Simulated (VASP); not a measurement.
BaZn:

```
CELL_PARAMETERS angstrom
4.07851 0.00000 0.00000
0.00000 4.07851 0.00000
0.00000 0.00000 4.07851
ATOMIC_POSITIONS crystal
Ba 0.00000 0.00000 0.00000
Zn 0.50000 0.50000 0.50000
```

The cell comes from a database or a generator and needn't be the stable form of this composition.

* Program: VASP 6.6.1
* Task: single point
* Functional: PBE
* Potentials or basis: VASP PAW PBE potentials, release 64 (Ba_sv, Zn)
* Cutoff: 520 eV
* k mesh: 7 × 7 × 7
* Occupations: fermi-dirac, width 0.05 eV
* Spin: no spin polarisation

On this cell: pressure 0.7 GPa; largest force zero by symmetry; band gap on the k mesh none (metal or under the smearing width).

The same run follows on a disturbed copy (atoms moved at random, drawn with an rms of 0.05 Å):

```xyz
2
Lattice="4.0785 0.0000 0.0000 0.0000 4.0785 0.0000 0.0000 0.0000 4.0785" Properties=species:S:1:pos:R:3 pbc="T T T"
Ba   -0.0326   -0.0030    0.0137
Zn    2.0318    2.0468    1.9768
```

Problem. What does the disturbed cell give?

Solution. The energy (extrapolated to zero smearing) moves by +2.8 meV/atom; pressure 0.7 GPa; largest force 0.136 eV/Å; band gap on the k mesh none (metal or under the smearing width).

Forces in eV/Å, atoms in the order of the input:
```
Ba   0.043  0.018 -0.128
Zn  -0.043 -0.018  0.128
```

Cost: of two timed runs behind this (PBE single point; inputs of 2 atoms), the shorter took 16 s of wall time and the longer 2 min, on one MPI rank of Intel Xeon Platinum 8488C (Sapphire Rapids). Launch command: `mpirun -np 1 vasp_std > vasp.out`. The hosts were shared, so the times are rough.
